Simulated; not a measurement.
**Notes on AsF5**

```xyz
12
Lattice="2.9135 5.0464 0.0000 -2.9135 5.0464 0.0000 0.0000 0.0000 6.4763" Properties=species:S:1:pos:R:3 pbc="T T T"
F    -0.0003    3.3644    6.3811
F    -0.0003    6.7284    3.1430
F    -0.0003    3.3644    3.3334
F     0.0000    6.7289    0.0952
F     0.0000    1.6966    1.6191
F     1.4442    5.8947    4.8573
F     1.4442    4.1981    1.6191
F     0.0000    8.3962    4.8573
F    -1.4442    4.1981    1.6191
F    -1.4442    5.8947    4.8573
As   -0.0003    3.3644    1.6191
As   -0.0003    6.7284    4.8573
```

Method: PBE, no spin polarisation; PAW, plane waves to 420 eV, 5×5×4 Γ-centred mesh, fermi-dirac occupations (width 0.1 eV), atoms fixed.

Task: What is the character of the valence top and the conduction bottom?

Result: Within 0.7 eV of the edges, the states project mainly on F p (100 %) below the gap and on As s (49 %) and F p (41 %) above it.

Task: What is the band gap?

Result: The gap is 5.38 eV, direct at the points sampled.

Task: Describe some of the short contacts.

Result: F–As at 1.67 Å: least valence density 1.39 e/Å³ and ELF 0.59 there. Both are smooth PAW fields, read partly inside the augmentation spheres.

Task: Which atom feels the largest force, and which way?

Result: The largest is on F10 (and as large on other atoms): 1.26 eV/Å, components (-1.09, -0.63, 0.00). It makes 180° with the line to a nearest neighbour, As12 at 1.67 Å, pointing away from it.

Task: What is the formation energy?

Result: -2.02 eV an atom against the elements' usual phases (free molecules for gases, crystals otherwise, with no correction for O₂ or N₂), so it is bound against them; other compounds may still compete. Relaxing would lower it.

Origin: a database entry at a rescaled volume.

Cost: the run behind this (12 atoms in its input) took 1.7 min of wall time on one thread (processor not recorded). The program was a development build.
